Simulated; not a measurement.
## Calculated O-17 NMR of the central transition for YVO4

Cell: an entry of the Crystallography Open Database (COD), its atoms then relaxed with PBE in this cell.

Space group I4_1/amd:1 (No. 141); a = 7.1260, c = 6.1790 Å.

```
site  Wyckoff  site symmetry       x       y       z
   Y       4a           -4m2  0.0000  0.0000  0.0000
   V       4b           -4m2  0.0000  0.0000  0.5000
   O      16h            .m.  0.0000  0.1855  0.3250
```

One atom of each set is listed; the run and its k-mesh use a cell of 12 atoms with edges of 5.91, 5.91, 5.91 Å.

Method: Kohn–Sham DFT, PBE, plane waves and PAW (field gradients read without the response of the frozen cores, which leaves them typically 4 to 6 % off), scalar-relativistic, 420 eV cutoff, Γ-centred 5×5×5 k-points, Fermi–Dirac smearing 0.02 eV.

O-17 has I = 5/2 and Q = -25.58 mb (Pyykkö 2018); at 11.7 T its Larmor frequency is ν₀ = 67.6 MHz. Only the quadrupole interaction is simulated: positions count from each site's isotropic chemical shift, and J coupling is left out, as are shift anisotropy and dipolar coupling, which fast spinning averages.

Question: What does the O-17 spectrum (fast magic-angle spinning) show for each site?

Answer: 

| site | first shell | C_Q (MHz) | η | P_Q (MHz) | δ_QIS (ppm) | breadth (kHz) |
| --- | --- | --- | --- | --- | --- | --- |
| O | 1 V at 1.71 Å; also 2 Y at 2.29–2.40 Å | 1.13 | 0.86 | 1.26 | -2.09 | 0.318 |

δ_QIS = −(ν_Q²/30ν₀²)[I(I+1) − 3/4](1 + η²/3) × 10⁶ ppm with ν_Q = 3|C_Q|/[2I(2I−1)]; it falls as 1/B₀² in ppm, and the breadth as 1/B₀ in kHz.

At this cell the PBE pressure is 6 GPa, so with PBE the cell would grow if it were relaxed. The database positions were far from equilibrium, so the relaxed structure may not be the compound's real one.

The relaxation (5 steps) took 31 s of wall time (31 s of CPU time) and 0.57 GiB at its peak, on 1 thread of Intel Xeon Platinum 8488C (Sapphire Rapids) (x86_64; 16 cores open to the job, memory cap 3.0 GiB, no GPU), a shared host with a load of 0.2 a core.
